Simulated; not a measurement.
## ⁶⁹Ga NMR of the central transition in RbGaH4

Cell: a computed structure from the Materials Project (it need not be an observed phase), taken as it stands.

Space group Pnma (No. 62); a = 9.7179, b = 5.9214, c = 7.8123 Å.

| site | Wyckoff | site symmetry | x | y | z |
| --- | --- | --- | --- | --- | --- |
| Rb | 4c | .m. | 0.6825 | 0.2500 | 0.3375 |
| Ga | 4c | .m. | 0.0621 | 0.2500 | 0.6931 |
| H9 | 4c | .m. | 0.9115 | 0.2500 | 0.6141 |
| H13 | 4c | .m. | 0.1796 | 0.2500 | 0.5506 |
| H17 | 8d | 1 | 0.9182 | 0.9687 | 0.1875 |

One atom of each set is listed.

Level of theory: DFT, r2SCAN, plane waves and PAW, scalar-relativistic, 500 eV cutoff, Γ-centred 3×5×4 k-points, Fermi–Dirac smearing 0.02 eV.

⁶⁹Ga has I = 3/2 and Q = 171.0 mb (Pyykkö 2018); at 14.1 T its Larmor frequency is ν₀ = 144.5 MHz. Only the quadrupole interaction is simulated: positions count from each site's isotropic chemical shift, and shift anisotropy, dipolar and J coupling are left out.

Task: Give C_Q, η, the quadrupolar product P_Q = |C_Q|(1 + η²/3)^½, the second-order isotropic shift and the breadth of the pattern (static powder) for each Ga site.

Result: 

```csv
site,first shell,C_Q (MHz),η,P_Q (MHz),δ_QIS (ppm),breadth (kHz)
Ga,4 H at 1.59–1.61 Å,-8.18,0.49,8.50,-86.5,86.8
```

δ_QIS = −(ν_Q²/30ν₀²)[I(I+1) − 3/4](1 + η²/3) × 10⁶ ppm with ν_Q = 3|C_Q|/[2I(2I−1)]; it falls as 1/B₀² in ppm, and the breadth as 1/B₀ in kHz.

The run behind this (24 atoms in its input) took 55 s on one thread of Intel Xeon 6975P-C (Granite Rapids). The command was `dft run input.yaml --threads 1 --pin off --max-ram 2560MiB --backend cpu --events-out ev --progress --plain --runs-dir out`. The host was shared with other jobs. The program was a development build.
